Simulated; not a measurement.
## Notes on SrBiBrO$_{2}$

```xyz
10
Lattice="5.8167 0.0000 0.0000 2.9084 -6.4669 0.0000 0.0000 0.0000 -5.6941" Properties=species:S:1:pos:R:3 pbc="T T T"
Bi    2.9084   -5.4374   -4.2706
Bi    5.8167   -1.0295   -1.4235
O     1.4367    0.0000    0.0000
O     4.3800    0.0000   -2.8471
O     4.3800    0.0000    0.0000
O     1.4367    0.0000   -2.8471
Br    5.8167   -3.2904   -4.2706
Br    2.9084   -3.1766   -1.4235
Sr    2.9084   -1.3671   -4.2706
Sr    5.8167   -5.0998   -1.4235
```

Method: PBE, no spin polarisation; PAW, plane waves to 420 eV, 5×5×5 Γ-centred mesh, methfessel-paxton occupations (width 0.1484 eV), atoms fixed.

- Charges: Bader charges in e: Sr +1.58, Bi +1.67, Br -0.78, O -1.24. In the mean Bi gives up most and O takes most.
- Electronic structure: The gap is 3.06 eV, indirect (the least direct gap found is 3.27 eV). A semilocal functional usually gives too small a gap.
- Forces: The largest is on O3 (and as large on other atoms): 1.04 eV/Å, components (-1.04, 0.00, 0.00). It makes 51° with the line to a nearest neighbour, Bi1 at 2.27 Å.
- Formation energy: -1.92 eV an atom against the elements' usual phases (free molecules for gases, crystals otherwise, with no correction for O₂ or N₂), so it is bound against them; other compounds may still compete. Relaxing would lower it.
- Contacts: Bi–O at 2.27 Å: least valence density 0.52 e/Å³ and ELF 0.27 there. O–Sr at 2.46 Å: least valence density 0.28 e/Å³ and ELF 0.11 there, a closed-shell (ionic or weak) contact. Br–Sr at 3.37 Å: least valence density 0.08 e/Å³ and ELF 0.06 there, a closed-shell (ionic or weak) contact. Both are smooth PAW fields, read partly inside the augmentation spheres.

Origin: a database entry at a rescaled volume. Caveats: no spin-orbit coupling, which can shift this gap by tenths of an eV.

The run behind this (10 atoms in its input) took 1.8 min (wall time) on one thread (processor not recorded). The program was a development build.
